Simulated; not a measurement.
**Ti6Ge5, one structure, two calculations**

Cell: a refined structure from the COD, ions relaxed with PBE at fixed cell.

Space group Ibam (No. 72); a = 7.9540, b = 16.9150, c = 5.2330 Å.

```csv
site,Wyckoff,site symmetry,x,y,z
Ti1,8j,..m,0.1126,0.1417,0.0000
Ti5,8j,..m,0.2423,0.4369,0.0000
Ti9,8g,.2.,0.5000,0.8085,0.2500
Ge13,8j,..m,0.2992,0.2889,0.0000
Ge17,8j,..m,0.4025,0.0679,0.0000
Ge21,4a,222,0.0000,0.0000,0.7500
```

One atom of each set is listed; the run and its k-mesh use a cell of 22 atoms with edges of 9.71, 9.71, 9.71 Å.

First run. Computed with an electronic-structure code: DFT, PBE, plane waves and PAW, scalar-relativistic, 420 eV cutoff, Γ-centred 8×8×8 k-points, Fermi–Dirac smearing 0.05 eV.

```csv
site,V_zz (10²¹ V/m²),η
Ti1,2.03,0.52
Ti5,-2.44,0.67
Ti9,-2.99,0.92
Ge13,-11.17,0.58
Ge17,-11.11,0.13
Ge21,-9.92,0.92
```

Second run. The same atoms and settings, except that the functional is PBEsol.

Task: What does the second run give?

Result: 

```
site    V_zz     η  change of V_zz
 Ti1    2.01  0.49           -0.02
 Ti5   -2.40  0.65           +0.04
 Ti9   -2.91  0.93           +0.08
Ge13  -11.11  0.58           +0.06
Ge17  -11.06  0.13           +0.05
Ge21   -9.89  0.90           +0.03
```

The largest change of V_zz is on Ti9, from -2.99 to -2.91. In per cent, |V_zz| changes by -3 to -1 on Ti, -1 to 0 on Ge (all sites that start above 2).

With no gap above 0.1 eV, as in a metal, the gradients converge slowly in k; expect changes of a tenth or more on a denser mesh.

Timing: of two timed runs behind this (inputs of 22 atoms), the shorter took 2.7 min of wall time and the longer 6.7 min, on 4 threads of Arm Neoverse V1. Launch command: `dft run input.yaml --threads 4 --pin off --max-ram 8192MiB --backend cpu --events-out ev --progress --plain --runs-dir out`. The hosts were shared, so the times are rough. The program was a development build.
